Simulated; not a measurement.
Set up this calculation, as the native input.

- Task: elastic constants
- Functional: RPBE-LYP
- Potentials or basis: all-electron LAPW, scalar-relativistic
- Cutoff: 71 eV (chosen from the basis error)
- Basis error allowed: 0.002 eV/atom
- k mesh: 5 × 5 × 5
- Occupations: gaussian, width 0.05 eV
- Spin: no spin polarisation

Ra:

```
Ra
1.0
    -2.57400    2.57400    2.57400
     2.57400   -2.57400    2.57400
     2.57400    2.57400   -2.57400
Ra
1
Direct
  0.00000 0.00000 0.00000
```

These files were run (other wordings do the same):

input.yaml

```yaml
crystal:
  lattice: { a: 5.148, b: 5.148, c: 5.148, alpha: 90.0, beta: 90.0, gamma: 90.0 }
  space_group: 229
  setting: { hermann_mauguin: Im-3m }
  reduce_to_primitive: true
  atoms:
    - { symbol: Ra, position: [0.0, 0.0, 0.0] }
kpoints:
  mp_grid: { grid: [5, 5, 5] }
scf:
  occupations: { method: gaussian, width: 0.05 }
hamiltonian:
  xc: { exchange: rpbe, correlation: lyp }
  pseudopotentials: { kind: all_electron, lapw: { basis_error: 0.002 } }
output:
  forces: true
  stress: true
elastic:
  mode: relaxed_ion
  stencil: two_point
```

Potentials or basis: all-electron LAPW, scalar-relativistic.

Launch:

```sh
$ dft run input.yaml --threads 1 --pin off --max-ram 2560MiB --backend cpu --events-out ev --progress --plain --runs-dir out
```

It gave:

| Quantity | Value |
| --- | --- |
| Pressure | 1.4 GPa |
| Band gap on the k mesh | none (metal or under the smearing width) |
| Elastic constants C11, C12, C44 | 4, 8, 4 GPa |
| Voigt bulk modulus | 6 GPa |

Caveat: the k mesh is thin for a metal, which can move the energy by tens of meV per atom; the elastic tensor has a negative eigenvalue, so either the cell is unstable as it stands or the mesh is too thin; spin-orbit coupling is left out, which moves the levels of the heavy elements.

Run time: 12 s on 1 thread of Intel(R) Xeon(R) Platinum 8375C CPU @ 2.90GHz (Ice Lake) (shared host), peak memory 0.25 GiB.
